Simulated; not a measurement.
Zr₄CdP₆O₂₄: field gradients at two levels of theory

Cell: a Materials Project structure (computed, not necessarily an observed phase), taken as it stands.

Space group R-3:H (No. 148); a = 8.8898, c = 22.1949 Å, γ = 120.00°.

```
site  Wyckoff  site symmetry       x       y       z
 Zr1       6c             3.  0.0000  0.0000  0.8641
 Zr3       6c             3.  0.0000  0.0000  0.3520
  Cd       3b            -3.  0.0000  0.0000  0.5000
   P      18f              1  0.6269  0.9493  0.4203
 O12      18f              1  0.5344  0.8442  0.4756
 O18      18f              1  0.1859  0.9891  0.3037
 O24      18f              1  0.3582  0.8732  0.5801
 O30      18f              1  0.0268  0.8390  0.4194
```

One atom of each set is listed; the run and its k-mesh use a cell of 35 atoms with edges of 9.00, 9.00, 9.00 Å.

First run. Method: Kohn–Sham DFT, PBE, plane waves and PAW, scalar-relativistic, 420 eV cutoff, Γ-centred 3×3×3 k-points, Fermi–Dirac smearing 0.02 eV.

```tsv
site	V_zz (10²¹ V/m²)	η
Zr1	4.13	0.00
Zr3	-2.90	0.00
Cd	-7.42	0.00
P	-1.41	0.70
O12	9.04	0.08
O18	9.01	0.02
O24	8.74	0.07
O30	8.97	0.62
```

Second run. The same atoms and settings, except that the functional is r2SCAN and the cutoff is 500 eV.

Problem. Given the first result, estimate the second.

Solution. 

| site | V_zz | η | change of V_zz |
| --- | --- | --- | --- |
| Zr1 | 4.08 | 0.00 | -0.05 |
| Zr3 | -2.95 | 0.00 | -0.05 |
| Cd | -8.00 | 0.00 | -0.58 |
| P | -1.47 | 0.69 | -0.06 |
| O12 | 9.10 | 0.09 | +0.06 |
| O18 | 9.14 | 0.02 | +0.13 |
| O24 | 8.90 | 0.06 | +0.16 |
| O30 | 9.05 | 0.60 | +0.08 |

The largest change of V_zz is on Cd, from -7.42 to -8.00. In per cent, |V_zz| changes by -1 to +2 on Zr, +8 on Cd, +4 on P, +1 to +2 on O (all sites that start above 0.5).

Without spin–orbit coupling (the program notes it for Cd and Zr) the gradients can shift by some per cent, and by up to a factor of two, as the program warns.
For the first run: At this cell the PBE pressure is 5 GPa, so with PBE the cell would grow if it were relaxed. The entry's cell may itself be off. The largest force is 0.8 eV/Å, so the atoms aren't at the calculated equilibrium and relaxing them would move these values.

Time and hardware: of two timed runs behind this (inputs of 35 atoms), the shorter took 62 s of wall time and the longer 2.1 min, on one thread of Arm Neoverse V2. Launch command: `dft run input.yaml --threads 1 --pin off --max-ram 2560MiB --backend cpu --events-out ev --progress --plain --runs-dir out`. The hosts were shared, so the times are rough. The program was a development build.
